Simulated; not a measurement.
## One structure type (Fm-3m), one member withheld

Method: DFT, r2SCAN, all-electron LAPW, scalar-relativistic.

All cells have space group Fm-3m and are held fixed (conventional cell and sites). Prototypes and MP cells are computed structures that needn't be known or stable phases of these compounds. Gaps are the smallest over the k mesh and a high-symmetry path; Bader charges come from PAW runs of the same cells. Semilocal functionals give too small gaps and can close them; gaps under 0.4 eV may also close off the mesh.

Spin–orbit coupling is left out, though it moves levels of the heavy atoms by tenths of an eV or more.

ScBi: a = 6.02 Å, b = 6.02 Å, c = 6.02 Å; Sc 4b (0.500 0.000 0.000), Bi 4a (0.000 0.000 0.000); 10×10×10 mesh, smearing 0.08 eV, MP-relaxed cell mp-570632
YZn: a = 5.93 Å, b = 5.93 Å, c = 5.93 Å; Y 4a (0.000 0.000 0.000), Zn 4b (0.500 0.000 0.000); 11×11×11 mesh, smearing 0.05 eV, MP-relaxed cell mp-179
LaBi: a = 6.66 Å, b = 6.66 Å, c = 6.66 Å; La 4b (0.500 0.000 0.000), Bi 4a (0.000 0.000 0.000); 11×11×11 mesh, smearing 0.08 eV, MP-relaxed cell mp-22926

```csv
compound,P (GPa),gap (eV),Bader charges (e)
ScBi,-0.4,none,"Sc +1.55, Bi -1.55"
YZn,-0.8,none,"Y +1.55, Zn -1.55"
```

Q: Predict the row of LaBi (its pressure aside) (no spin polarisation).

A: Gap (eV): none, Bader charges (e): La +1.57, Bi -1.57.

Run times: 6 timed runs behind this (inputs of 2 atoms) needed 13 to 53 s of wall time each (median 22 s), on one thread of Arm Neoverse V1 (where recorded). Launch command of the longest: `dft run input.yaml --threads 1 --pin off --max-ram 2048MiB --backend cpu --events-out ev --progress --plain --runs-dir out`. Some hosts were shared with other jobs. The program was a development build.
